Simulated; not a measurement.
**Calculated with an electronic-structure code: GdTl₃, settings compared**

The input file (plane waves):

```yaml
crystal:
  lattice:
    - [4.69701277, 0.0, 0.0]
    - [0.0, 4.69701277, 0.0]
    - [0.0, 0.0, 9.39402553]
  atoms:
    - { symbol: Gd, position: [0.0, 0.0, 0.0], spin: -7.0 }
    - { symbol: Gd, position: [0.0, 0.0, 0.5], spin: 7.0 }
    - { symbol: Tl, position: [0.0, 0.5, 0.25] }
    - { symbol: Tl, position: [0.0, 0.5, 0.75] }
    - { symbol: Tl, position: [0.5, 0.0, 0.25] }
    - { symbol: Tl, position: [0.5, 0.0, 0.75] }
    - { symbol: Tl, position: [0.5, 0.5, 0.0] }
    - { symbol: Tl, position: [0.5, 0.5, 0.5] }
kpoints:
  mp_grid: { grid: [4, 4, 2], shift: [0, 0, 0] }
magnetization:
  spin_polarized: true
scf:
  occupations: { method: fermi_dirac }
hamiltonian:
  pseudopotentials: { kind: paw }
  xc: pbe
basis:
  ecutwfc: 420
output:
  forces: true
  stress: true
  eigenvalues: true
```

Run with:

```bash
dft run input.yaml --threads 1 --pin off --max-ram 2560MiB --backend cpu --events-out ev --progress --plain --runs-dir out
```

Origin of the cell: a database entry, scaled a little.

The smearing width isn't typed, so it takes its default of 0.1 eV.

Output of this run (shortened):

```
Pseudopotentials: kind: paw
Pseudopotential: Gd, paw, valence charge 18, recommended cutoff 420 eV (normal), Gd.paw
Pseudopotential: Tl, paw, valence charge 13, recommended cutoff 420 eV (normal), Tl.paw
Functional definition: PBE
  exchange = pbe_x(kappa = kappa, mu = beta*pi^2/3)
  correlation = pbe_c(beta = beta)
Crystal: 8 atoms, lattice volume = 207.250 Å³
Basis set: ecut = 420 eV, 4047 PW (Γ), exchange–correlation on 64×64×128 points (8 copies of the dense FFT grid, shifted against one another)
Bands: 77, of which v1, the nominal top of the filled ones, is band 57 counted from 1 (56 counted from 0)
Symmetry: 16 space group operations
Space group: P4/mmm (ITA 123), of the structure as read, at distance tolerance 5.9e-5 Å
Magnetic group: BNS 123.348 (UNI 1008), of the structure as read, at distance tolerance 5.9e-5 Å
[… 8 lines left out …]
Starting magnetic order: antiferromagnet; a translation exchanges its spin sublattices: spin-degenerate at every k-point
Functional: x = pbe(κ = 0.804, μ = 0.219515), c = pbe(β = 0.066725)
SCF iter   1: F=—  HF=-87331.958823 eV  Δρ=1.50e-2  dr2=1.87e0  dr2_m=1.39e-1  M=0.000 μB ∫|m|=14.119 μB
SCF iter   2: F=—  HF=-87331.667094 eV  Δρ=1.17e-2  dr2=1.02e0  dr2_m=9.36e-2  M=0.000 μB ∫|m|=14.148 μB  defer=1
SCF iter   3: F=—  HF=-87331.575745 eV  Δρ=3.57e-3  dr2=4.79e-2  dr2_m=1.48e-2  M=0.000 μB ∫|m|=14.260 μB  defer=1
SCF iter   4: F=—  HF=-87331.571241 eV  Δρ=2.39e-3  dr2=5.40e-2  dr2_m=1.35e-3  M=0.000 μB ∫|m|=14.328 μB  defer=16
SCF iter   5: F=—  HF=-87331.570978 eV  Δρ=6.34e-4  dr2=3.20e-3  dr2_m=1.64e-4  M=0.000 μB ∫|m|=14.359 μB  defer=14
SCF iter   6: F=—  HF=-87331.571492 eV  Δρ=1.33e-4  dr2=1.62e-4  dr2_m=3.42e-6  M=0.000 μB ∫|m|=14.375 μB  defer=15
SCF iter   7: F=—  HF=-87331.571549 eV  Δρ=6.80e-5  dr2=6.72e-5  dr2_m=1.94e-6  M=0.000 μB ∫|m|=14.375 μB  defer=15
SCF iter   8: F=—  HF=-87331.571600 eV  Δρ=1.86e-5  dr2=6.75e-6  dr2_m=3.89e-8  M=0.000 μB ∫|m|=14.373 μB  defer=15
SCF iter   9: F=—  HF=-87331.571599 eV  Δρ=4.42e-6  dr2=2.47e-7  dr2_m=2.18e-9  M=0.000 μB ∫|m|=14.373 μB  defer=15
SCF iter  10: F=-87331.571599 eV  HF=-87331.571599 eV  Δρ=1.15e-6  dr2=1.36e-8  dr2_m=1.17e-10  M=0.000 μB ∫|m|=14.373 μB
SCF 1 converged in 10 iterations: F = -87331.571599 eV  dr2 = 1.36e-8
SCF converged after 10 iterations
Magnetization: 0.0000 μB (57.0000 up, 57.0000 down)
Absolute magnetization: 14.3759 μB (∫|ρ↑−ρ↓|, with the PAW one-centre terms)
Spin contamination: 6.8719 ħ² per cell (⟨S²⟩ above its minimum at these occupations)
Per-site moments (μB) at R_I (Å): [(-6.983782, 1.370032), (6.983782, 1.370032), (2.186e-16, 1.370032), (-2.094e-16, 1.370032), (1.911e-16, 1.370032), (-1.818e-16, 1.370032), (-0.003542, 1.370032), (0.003542, 1.370032)]
Free energy (F): -87331.571599 eV
Harris-Foulkes:  -87331.571599 eV  (|F-HF|=1.02e-10)
Internal energy: -87331.389818 eV  (E = F + TS)
E sigma→0 (E₀):  -87331.480708 eV
Entropy (-TS):   -0.181782 eV (-22.723 meV/atom)
Fermi energy:    13.041063 eV
--- Per-component energies (eV) ---
  E_band       = 200.439529
  E_kinetic    = 2816.519955
  E_local      = -8803.040521  (includes V_loc(G=0)·N_el)
  E_nonlocal   = 2487.691713
  E_hartree    = 3461.045673
  E_xc         = -1851.164978
  E_vxc        = -1360.939162  (∫ρ·V_xc dr)
  E_paw        = -73895.989319  (= ΣΔE_a)
  E_vpaw       = -1861.874798  (= ΣTr[D̂ρ^β])
  E_aug_tail   = 0.000202  (compensation charges beyond the density's cutoff)
  E_ewald      = -11546.452543
  E_smearing   = -0.181782  (= −TS)
  Σ components = -87331.571599   (vs F -87331.571599, Δ=0.00e0)
[… 4 lines left out …]
  atom   4  Tl     0.000000    -0.000000     0.000000
  atom   5  Tl     0.000000     0.000000    -0.000000
  atom   6  Tl     0.000000     0.000000     0.000000
  atom   7  Tl     0.000000     0.000000     0.000000
  atom   8  Tl     0.000000     0.000000     0.000000
  max |Σ_I F_I| component: 0.0 eV/Å
--- Stress (GPa, compression-positive) ---
        3.807412       0.000000       0.000000
        0.000000       3.807412       0.000000
        0.000000       0.000000       3.681089
  P = ⅓ Tr σ = 3.7653 GPa (37.653 kbar)
```

The same input was run again with these changes:

1. `scf.occupations.method` fermi_dirac → tetrahedron_uncorrected; `accuracy` default → medium
2. `basis.ecutwfc` 420 → "600 eV"; `basis.ecutrho_ratio` default → 4
3. `hamiltonian.dispersion` default → d3bj; `basis.ecutwfc` 420 → "33.1 Ry"
4. `scf.n_extra_bands` default → 0; `scf.occupations` { method: fermi_dirac } → { method: fermi_dirac, width: 0.3 }; `scf.max_iter` default → 60

| run | end | SCF iterations | P (GPa) | max force component (eV/Å) | moment (μB) | ΔE(σ→0) (meV/atom) |
| --- | --- | --- | --- | --- | --- | --- |
| base | converged | 10 | 3.77 | 0.000 | 0.00 | 0 |
| 1 | converged | 18 | 3.84 | 0.000 | 0.00 | 12.89 |
| 2 | converged | 10 | 3.76 | 0.000 | 0.00 | -1.48 |
| 3 | converged | 10 | 1.03 | 0.000 | 0.00 | – |
| 4 | input refused | 0 | – | – | – | – |

Energies are compared only where functional, datasets, charge and starting cell are the same.

Caveats of the base run: f shells without a U or exact exchange are poorly placed; no spin-orbit coupling, though heavy elements are present; one start, so the magnetic state may not be the lowest; the k mesh is coarse if the cell is a metal.

The base run ran for 11 s on 1 thread of Intel(R) Xeon(R) 6975P-C (Granite Rapids) (shared host), peak memory 0.7 GiB, from the program's own first density.
